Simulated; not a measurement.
The system is LaTe.

```
La Te
1.0
     0.00000    3.21800    3.21800
     3.21800    0.00000    3.21800
     3.21800    3.21800    0.00000
La Te
1 1
Direct
  0.00000 0.00000 0.00000
  0.50000 0.50000 0.50000
```

Program: an electronic-structure code. Alike in all runs: level PBE; potentials or basis built-in PAW; cell as given; cutoff (eV) 420. Hardware: 2 threads of Arm Neoverse V1 (shared host).

Q: Order these runs on this cell by their wall time, lowest first.
A. task band structure; spin SOC, no magnetisation; k mesh 5 × 5 × 5; smearing fermi-dirac 0.05 eV; points for each segment of the path 14
B. task band structure; spin off; k mesh 7 × 7 × 7; smearing fermi-dirac 0.05 eV; points for each segment of the path 14
C. task single point; spin off; k mesh 7 × 7 × 7; smearing gaussian 0.011 eV

A: C (1.4 s), B (3.2 s), A (30 s).
